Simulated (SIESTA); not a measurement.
Sn2Pt under changes of volume

One of the cells (22.544 Å³/atom); the others are scaled copies at fixed shape and fractional positions:

```
Pt Sn
1.0
     0.00000    3.23378    3.23378
     3.23378    0.00000    3.23378
     3.23378    3.23378    0.00000
Pt Sn
1 2
Direct
  0.00000 0.00000 0.00000
  0.75000 0.75000 0.75000
  0.25000 0.25000 0.25000
```

| Item | Value |
| --- | --- |
| Program | SIESTA 5.4.2 |
| Functional | PBEsol |
| Potentials or basis | PseudoDojo 0.4 standard (PBEsol files) |
| Basis | DZP (energy shift 0.003 Ry; two zetas on semicore shells) |
| Grid cutoff | 800 Ry |
| Energy shift | 0.003 Ry |
| k mesh | 7 × 7 × 7 |
| Occupations | fermi-dirac, width 0.05 eV |
| Spin | no spin polarisation |

```csv
volume (Å³/atom),energy over the lowest point (meV/atom),pressure (GPa)
20.776,70.76,12.2
21.218,?,?
21.660,20.58,6.1
22.544,0.68,1.4
22.986,0.00,-0.7
23.428,4.84,-2.4
```

**Question.** What does the run at 21.218 Å³/atom give?

**Answer.** Energy over the lowest point 41.39 meV/atom; pressure 9.0 GPa.

Worked out: A Birch-Murnaghan fit of order 3 (a polynomial in V^(-2/3)) to the other rows has its minimum at 22.81 Å³/atom with B0 = V·E''(V) = 105 GPa and B' = 4.8. It gives 41.46 meV/atom at 21.218 Å³/atom, against the run's 41.39, and -dE/dV = 9.0 GPa, against 9.0.

Energies are extrapolated to zero smearing.

Caveats: short orbitals over semicore shells can move pressures by several GPa; the basis of atomic orbitals isn't converged, which shifts pressures, moduli and gaps.

Time and hardware: 6 timed runs behind this (PBEsol single point; inputs of 3 atoms) took 98 s to 2.4 min of wall time each (median 2 min), on one thread of Intel Xeon Platinum 8375C (Ice Lake). Launch command: `siesta Sn2Pt.fdf > Sn2Pt.out 2>&1`. The hosts were shared, so the times are rough.
